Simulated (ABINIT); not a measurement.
The system is Li2O.

```
CELL_PARAMETERS angstrom
0.00000 2.32685 2.32685
2.32685 0.00000 2.32685
2.32685 2.32685 0.00000
ATOMIC_POSITIONS crystal
O 0.00000 0.00000 0.00000
Li 0.25000 0.25000 0.25000
Li 0.75000 0.75000 0.75000
```

The cell comes from a database or a generator and needn't be the stable form of this composition.

Base run:

| Quantity | Value |
| --- | --- |
| Program | ABINIT 10.8.3 (patched build) |
| Functional | LDA |
| Potentials or basis | JTH PAW PBE v2.0 |
| Cutoff | 762 eV |
| k mesh | 10 × 10 × 10 |
| Occupations | fermi-dirac, width 0.05 eV |
| Spin | no spin polarisation |

Its results: band gap on the k mesh 4.76 eV, indirect (least direct gap 5.06 eV); pressure -7.9 GPa.

Question: The run is repeated on the same cell with these changes: functional from LDA to BLYP. What comes out?

Answer: Band gap on the k mesh 5.26 eV, indirect (least direct gap 5.41 eV); pressure -0.6 GPa.

BLYP binds less tightly than LDA, so the same cell stands under more pressure.

Caveats: the PAW data sets were made with another functional, which shifts forces and pressure a little.

A k mesh can miss the band edges.

Wall-clock times with 3 atoms in the input: LDA single point, 14 s; BLYP single point, 18 s. They ran on one thread of Arm Neoverse V2. Launch command: `abinit run.abi > log 2>&1`. This isn't a like-for-like benchmark. The hosts were shared, so the times are rough.
